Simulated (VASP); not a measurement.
Input of a VASP 6.6.1 run:

File INCAR:

```
SYSTEM = GaSe
ALGO = Normal
EDIFF = 1E-7
ENCUT = 520
ISIF = 2
ISMEAR = 0
LASPH = .True.
LCHARG = .True.
LELF = .True.
LREAL = .False.
LWAVE = .False.
NELM = 100
PREC = Accurate
SIGMA = 0.02
```

The input KPOINTS:

```
k-points
0
Gamma
  6 6 2
  0 0 0
```

POSCAR

```
GaSe
1.0
    3.7420000000      0.0000000000      0.0000000000
   -1.8710000000      3.2406670610      0.0000000000
    0.0000000000      0.0000000000     15.9190000000
Se Ga
4 4
Direct
    0.6666666667      0.3333333333      0.4000000000
    0.3333333333      0.6666666667      0.9000000000
    0.6666666667      0.3333333333      0.1000000000
    0.3333333333      0.6666666667      0.6000000000
    0.6666666667      0.3333333333      0.8230000000
    0.3333333333      0.6666666667      0.3230000000
    0.6666666667      0.3333333333      0.6770000000
    0.3333333333      0.6666666667      0.1770000000
```

Potentials or basis: VASP PAW LDA potentials, release 64 (Se, Ga_d).

Command:

```bash
$ cat potpaw_LDA.64/Se/POTCAR potpaw_LDA.64/Ga_d/POTCAR > POTCAR
$ mpirun -np 1 vasp_std > vasp.out
```

(1) What does it give for the pressure?

(2) Estimate the largest force.

(3) Predict the band gap on the k mesh.

Answers

(1) -1.6 GPa.

(2) 1.226 eV/Å.

(3) 0.99 eV, direct.

Caveat: forces of over 1 eV/Å show positions far from the minimum, so gaps and moduli don't describe the material at rest.

The VASP run behind this (8 atoms in its input) took 1.8 min on one MPI rank of Intel Xeon Platinum 8488C (Sapphire Rapids). The host was shared, so the time is rough.
